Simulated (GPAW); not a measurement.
Runs of GPAW 26.7.0 on ZnO (zincite). Symmetry: P6_3mc, No. 186, hexagonal system. Conventional cell: a = 3.249 Å, b = 3.249 Å, c = 5.206 Å, α = 90.00°, β = 90.00°, γ = 120.00°. Zn (site symmetry 3m) is surrounded by 4 O at 1.97 to 1.98 Å. O (site symmetry 3m) has 4 Zn at 1.97 to 1.98 Å as nearest neighbours. 

| task | level | potentials or basis | cell | k mesh | eigensolver | optimizer | fmax | max steps | band path | gap on the mesh (eV) | pressure (GPa) | relaxed volume (Å³/atom) | largest force (eV/Å) |
| --- | --- | --- | --- | --- | --- | --- | --- | --- | --- | --- | --- | --- | --- |
| single point | TB-mBJ | GPAW PAW data sets for LDA (gpaw-data 1.2.1), pw | as given | 8 × 8 × 4 | - | - | - | - | - | (a) | - | - | - |
| relaxation of cell and atoms | BLYP | PAW data sets generated in the run's folder for this functional, pw | relaxed | 6 × 6 × 3 | davidson | BFGS | 0.05 eV/Å | 60 | - | 0.84 | 0.1 | 12.54 | 0.04 |
| relaxation of cell and atoms | PBEsol+D4 | PAW data sets generated in the run's folder for this functional, pw | relaxed | 6 × 6 × 3 | - | FIRE | 0.01 eV/Å | 40 | - | 0.72 | 0.0 | 11.61 | 0.01 |
| relaxation of cell and atoms | PBEsol+D3(BJ) | PAW data sets generated in the run's folder for this functional, pw | relaxed | 6 × 6 × 4 | - | BFGS | 0.02 eV/Å | 60 | - | 0.72 | -0.1 | 11.57 | 0.01 |
| band structure | vdW-DF-cx | GPAW PAW data sets (gpaw-data 1.2.1), pw | as given | 6 × 6 × 3 | - | - | - | - | GMKGALHA,LM,KH | 0.85 | - | - | (b) |

Alike in all rows: no spin polarisation; cutoff (eV) 800; smearing fermi-dirac 0.05 eV.

Task: Estimate the missing entries.

Result: (a) 2.54; (b) 0.07.

Caveats: the real-space grid changes only in steps as the cell moves (some runs); the PAW data sets were made with another functional, which shifts forces and pressure a little (some runs); a model potential gives levels but no total energy (some runs).

Runs at the PBE level aren't shown here.

Wall times with 4 atoms in the input: vdW-DF-cx band structure, 45 s; PBEsol+D3(BJ) cell relaxation, 2.4 min; BLYP cell relaxation, 2.7 min; PBEsol+D4 cell relaxation, 5.8 min; TB-mBJ single point, 9.9 min. They ran on one thread of various AMD EPYC, Arm Neoverse and Intel Xeon processors. The times give a sense of scale, and aren't a controlled comparison. The hosts were shared with other jobs, which can slow a run.
